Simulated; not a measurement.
A first try at band-curvature effective masses by finite differences of GaP, space group F-43m, using the DFT code, driven from Python.

`mass_gap.py`
```python
import dft as az
import numpy as np

XC = 'pbesol'
KMESH = (6, 6, 6)
FILLING = 'fixed'


def main() -> None:
    lattice = az.Lattice.of(
        (0.0, 2.72525, 2.72525),
        (2.72525, 0.0, 2.72525),
        (2.72525, 2.72525, 0.0),
    )
    sites = [
        ('Ga', (0.0, 0.0, 0.0)),
        ('P', (0.25, 0.25, 0.25)),
    ]
    cell = az.Crystal(lattice=lattice)
    for symbol, position in sites:
        cell = cell.atom(symbol, position)

    job = cell.calculation()
    job = job.functional(XC)
    job = job.basis(17 * az.Ha)
    job = job.kpoints(*KMESH)
    job = job.scf(max_iter=100)
    job = job.occupations(FILLING)
    res = job.band_table().run()
    r = res.report
    levels = np.array(r['eigenvalues_ev'])
    filled = round(r['n_electrons'] / 2)
    edges = {'top filled band': (filled - 1, levels[:, filled - 1].argmax()), 'lowest empty band': (filled, levels[:, filled].argmin())}
    gap = levels[:, filled].min() - levels[:, filled - 1].max()
    print(f'gap on the mesh {gap:.3f} eV')
    if gap <= 0.05:
        print('no gap: band-edge masses have no meaning here')
        edges = {}
    reciprocal = 2 * np.pi * np.linalg.inv(res.lattice.cell_ang).T
    step = 0.01  # 1/A

    pairs = [(0, 1), (0, 2), (1, 2)]
    moves = [sign * axis for axis in np.eye(3) for sign in (-1, 1)]
    moves += [s1 * np.eye(3)[i] + s2 * np.eye(3)[j] for i, j in pairs for s1 in (1, -1) for s2 in (1, -1)]
    for name, (band, index) in edges.items():
        together = int(np.sum(np.abs(levels[index] - levels[index, band]) < 2e-3))
        print(name, 'at k =', np.round(r['kpoints_frac'][index], 4), f'E = {levels[index, band]:.4f} eV, degeneracy {together}')
        centre = np.array(r['kpoints_frac'][index]) @ reciprocal
        points = [centre] + [centre + step * move for move in moves]
        table = job.band_structure(points, intervals=1, cartesian=True).run().band_structure().channels[0].eigenvalues_ev
        if together > 1:
            level = np.flatnonzero(np.abs(levels[index] - levels[index, band]) < 2e-3)
            along = (table[1, level] + table[2, level] - 2 * table[0, level]) / step ** 2
            print('  degenerate level, no single mass tensor; masses of its branches along x:', np.round(7.61996 / along, 3), 'm_e')
            continue
        e = table[:, band]
        hessian = np.diag((e[1:7:2] + e[2:7:2] - 2 * e[0]) / step ** 2)
        for (i, j), (pp, pm, mp, mm) in zip(pairs, e[7:].reshape(3, 4)):
            hessian[i, j] = hessian[j, i] = (pp - pm - mp + mm) / (4 * step ** 2)
        curvatures, axes = np.linalg.eigh(hessian)
        slope = (e[2:7:2] - e[1:7:2]) / (2 * step)
        print('  slope (eV A):', np.round(slope, 3) + 0.0, '' if np.abs(slope).max() < 0.05 else '- no extremum here, so these are local curvatures and no band-edge masses')
        for curvature, axis in zip(curvatures, axes.T):
            print(f'  principal mass {7.61996 / curvature:8.3f} m_e along', np.round(axis, 2) + 0.0)


if __name__ == '__main__':
    main()
```

Output of `python mass_gap.py`:
```text
Traceback (most recent call last):
  File "mass_gap.py", line 68, in <module>
    main()
    ~~~~^^
  File "mass_gap.py", line 27, in main
    job = job.scf(max_iter=100)
TypeError: ScfStep.scf() got an unexpected keyword argument 'max_iter'
```

Find the fault and give the corrected script.

The fault: the step has no keyword max_iter; its name for that setting is max_iterations, and without it the default holds. Mended:

`mass_gap.py`
```python
import dft as az
import numpy as np

XC = 'pbesol'
KMESH = (6, 6, 6)
FILLING = 'fixed'


def main() -> None:
    lattice = az.Lattice.of(
        (0.0, 2.72525, 2.72525),
        (2.72525, 0.0, 2.72525),
        (2.72525, 2.72525, 0.0),
    )
    sites = [
        ('Ga', (0.0, 0.0, 0.0)),
        ('P', (0.25, 0.25, 0.25)),
    ]
    cell = az.Crystal(lattice=lattice)
    for symbol, position in sites:
        cell = cell.atom(symbol, position)

    job = cell.calculation()
    job = job.functional(XC)
    job = job.basis(17 * az.Ha)
    job = job.kpoints(*KMESH)
    job = job.occupations(FILLING)
    res = job.band_table().run()
    r = res.report
    levels = np.array(r['eigenvalues_ev'])
    filled = round(r['n_electrons'] / 2)
    edges = {'top filled band': (filled - 1, levels[:, filled - 1].argmax()), 'lowest empty band': (filled, levels[:, filled].argmin())}
    gap = levels[:, filled].min() - levels[:, filled - 1].max()
    print(f'gap on the mesh {gap:.3f} eV')
    if gap <= 0.05:
        print('no gap: band-edge masses have no meaning here')
        edges = {}
    reciprocal = 2 * np.pi * np.linalg.inv(res.lattice.cell_ang).T
    step = 0.01  # 1/A

    pairs = [(0, 1), (0, 2), (1, 2)]
    moves = [sign * axis for axis in np.eye(3) for sign in (-1, 1)]
    moves += [s1 * np.eye(3)[i] + s2 * np.eye(3)[j] for i, j in pairs for s1 in (1, -1) for s2 in (1, -1)]
    for name, (band, index) in edges.items():
        together = int(np.sum(np.abs(levels[index] - levels[index, band]) < 2e-3))
        print(name, 'at k =', np.round(r['kpoints_frac'][index], 4), f'E = {levels[index, band]:.4f} eV, degeneracy {together}')
        centre = np.array(r['kpoints_frac'][index]) @ reciprocal
        points = [centre] + [centre + step * move for move in moves]
        table = job.band_structure(points, intervals=1, cartesian=True).run().band_structure().channels[0].eigenvalues_ev
        if together > 1:
            level = np.flatnonzero(np.abs(levels[index] - levels[index, band]) < 2e-3)
            along = (table[1, level] + table[2, level] - 2 * table[0, level]) / step ** 2
            print('  degenerate level, no single mass tensor; masses of its branches along x:', np.round(7.61996 / along, 3), 'm_e')
            continue
        e = table[:, band]
        hessian = np.diag((e[1:7:2] + e[2:7:2] - 2 * e[0]) / step ** 2)
        for (i, j), (pp, pm, mp, mm) in zip(pairs, e[7:].reshape(3, 4)):
            hessian[i, j] = hessian[j, i] = (pp - pm - mp + mm) / (4 * step ** 2)
        curvatures, axes = np.linalg.eigh(hessian)
        slope = (e[2:7:2] - e[1:7:2]) / (2 * step)
        print('  slope (eV A):', np.round(slope, 3) + 0.0, '' if np.abs(slope).max() < 0.05 else '- no extremum here, so these are local curvatures and no band-edge masses')
        for curvature, axis in zip(curvatures, axes.T):
            print(f'  principal mass {7.61996 / curvature:8.3f} m_e along', np.round(axis, 2) + 0.0)


if __name__ == '__main__':
    main()
```

With that change:

```console
$ python mass_gap.py
gap on the mesh 1.510 eV
top filled band at k = [0. 0. 0.] E = 7.0012 eV, degeneracy 3
  degenerate level, no single mass tensor; masses of its branches along x: [-0.105 -0.372 -0.372] m_e
lowest empty band at k = [ 0.  -0.5 -0.5] E = 8.5110 eV, degeneracy 1
  slope (eV A): [0. 0. 0.]
  principal mass   -0.574 m_e along [1. 0. 0.]
  principal mass    0.241 m_e along [0.   0.66 0.75]
  principal mass    0.241 m_e along [ 0.   -0.75  0.66]
```

Caveats:
- Semilocal gaps usually lie well under measured ones.
- The computed bands are complete only to about 3.8 eV above the Fermi level.
- The structure is a deposited one; some such entries were measured under pressure or heat, so a shift against it needn't be the functional's error alone.
- Gaps and levels are Kohn-Sham values on a finite set of k-points, without spin-orbit coupling.
- The masses are finite-difference curvatures at extrema found on a coarse mesh, which needn't be the true band edges; a step that is long against the gap makes them too heavy. At a valence maximum the curvature is negative (the hole mass is its size); mixed signs mark a saddle. Spin-orbit coupling is left out, and light masses scale with the Kohn-Sham gap.
- Wall time of the script: 5.2 s on 1 thread of Arm Neoverse V1 (shared host), peak memory 0.36 GiB.
